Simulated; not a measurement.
## Notes on ScCuO$_{2}$

```yaml
crystal:
  lattice:
    - [1.60984, 2.78832, 0.00000]
    - [4.82952, -2.78832, 0.00000]
    - [0.00000, 0.00000, 11.41864]
  atoms:
    - { symbol: Cu, position: [0.00000, 0.33330, 0.25000] }
    - { symbol: Cu, position: [0.50000, 0.83330, 0.25000] }
    - { symbol: Cu, position: [0.49995, 0.16665, 0.75000] }
    - { symbol: Cu, position: [0.99995, 0.66665, 0.75000] }
    - { symbol: Sc, position: [0.00000, 0.00000, 0.00000] }
    - { symbol: Sc, position: [0.50000, 0.50000, 0.00000] }
    - { symbol: Sc, position: [0.00000, 0.00000, 0.50000] }
    - { symbol: Sc, position: [0.50000, 0.50000, 0.50000] }
    - { symbol: O, position: [0.00000, 0.33330, 0.08945] }
    - { symbol: O, position: [0.50000, 0.83330, 0.08945] }
    - { symbol: O, position: [0.49995, 0.16665, 0.58945] }
    - { symbol: O, position: [0.99995, 0.66665, 0.58945] }
    - { symbol: O, position: [0.00000, 0.33330, 0.41055] }
    - { symbol: O, position: [0.50000, 0.83330, 0.41055] }
    - { symbol: O, position: [0.00005, 0.66665, 0.91055] }
    - { symbol: O, position: [0.50005, 0.16665, 0.91055] }
```

The numbers come from plane-wave PAW DFT: PBE, with U_eff = 2.53 eV on Cu d (all-electron-ortho-atomic projectors), no spin polarisation, 420 eV, 8×5×3 Γ-centred k points, fermi-dirac occupations (width 0.0344 eV). Nothing was relaxed.

Question: Which atom feels the largest force, and which way?

Answer: The largest is on O9 (and as large on other atoms): 0.21 eV/Å, components (0.00, 0.00, -0.21). It makes 180° with the line to a nearest neighbour, Cu1 at 1.83 Å, pointing away from it.

Question: Which orbitals make up the band edges?

Answer: Within 0.7 eV of the edges, the states project mainly on Cu d (61 %) and O p (24 %) below the gap and on Sc d (49 %) and Cu s (17 %) above it.

Question: What does the stress say?

Answer: The pressure is 2.7 GPa (compression positive), so with the atoms held at these fractions the cell would first expand. The principal stresses 2.0, 2.0, 4.1 GPa differ, so its shape would change too.

Question: Metal or insulator? Give the gap.

Answer: The gap on the k mesh is 2.75 eV; the mesh may miss the band edges, so the true gap of this level can be smaller.

Origin: a database entry at a rescaled volume. Caveats: an odd or shifted mesh can miss the band edges, so this level's true gap may be smaller.

Cost: the run behind this (16 atoms in its input) took 4.8 min (wall time) on one thread (processor not recorded). Command: `dft run input.yaml --threads 1 --pin off --max-ram 2560MiB --backend cpu --events-out ev --progress --plain --runs-dir out`. The program was a development build.
